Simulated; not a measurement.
Bulk crystal (MoP) after relaxation:

```cif
data_structure
_symmetry_space_group_name_H-M 'P-6m2'
_symmetry_Int_Tables_number 187
_cell_length_a 3.2410
_cell_length_b 3.2410
_cell_length_c 3.1952
_cell_angle_alpha 90.000
_cell_angle_beta 90.000
_cell_angle_gamma 120.000
_cell_volume 29.07
loop_
_atom_site_label
_atom_site_type_symbol
_atom_site_symmetry_multiplicity
_atom_site_Wyckoff_symbol
_atom_site_fract_x
_atom_site_fract_y
_atom_site_fract_z
_atom_site_occupancy
Mo1 Mo 1 a 0.00000 0.00000 0.00000 1
P1 P 1 d 0.33333 0.66667 0.50000 1
```

Miller indices refer to the conventional cell of P-6m2 (No. 187), a = 3.241 Å, b = 3.241 Å, c = 3.195 Å, α = 90.00°, β = 90.00°, γ = 120.00°.

Consider the (001) slab of 7 planes, 9.6 Å thick with 15 Å of vacuum as cut; outer planes Mo (top) and Mo (bottom), all atoms relaxed.

Level of theory: DFT PBE, scalar-relativistic, plane waves, PAW. Plane waves to 420 eV, a k mesh through Γ of 12×12×1 on the computed 7-atom cell and Gaussian smearing (0.10 eV); no spin polarisation. A dipole correction removes the field between periodic images along c.

The slab isn't stoichiometric (Mo4P3), so its surface energy depends on the chemical potentials; it is given with the excess atoms taken from the element's standard state, a limit at which the compound may itself be unstable, so the figure can be too low. The work function read from the bulk's Fermi level differs by 0.27 eV, so the slab's middle doesn't match the bulk reference (too thin, or relaxed to another structure or magnetic state).

(1) Predict the surface energy with the excess atoms taken from the elements.

(2) Predict the work function.

(3) The top two planes lie 1.598 Å apart in the bulk. How does relaxation change this?

Answers

(1) 3.18 J/m².

(2) 4.10 eV.

(3) The spacing becomes 1.415 Å (-11.4 %).

Timing: 6 of the runs behind this needed 3.3 to 59 s of wall time each (median 13 s), on one thread of Arm Neoverse V2 (where recorded). Of these: PBE single point (2 runs, 2 to 7 atoms), 3.3 to 20 s each; PBE cell relaxation (2 atoms), 40 s; PBE relaxation (7 atoms), 59 s. Launch command of the longest: `dft run input.yaml --threads 1 --pin off --max-ram 2560MiB --backend cpu --events-out ev --progress --plain --runs-dir out`. This isn't a like-for-like benchmark. Some hosts were shared, and the program was a development build.
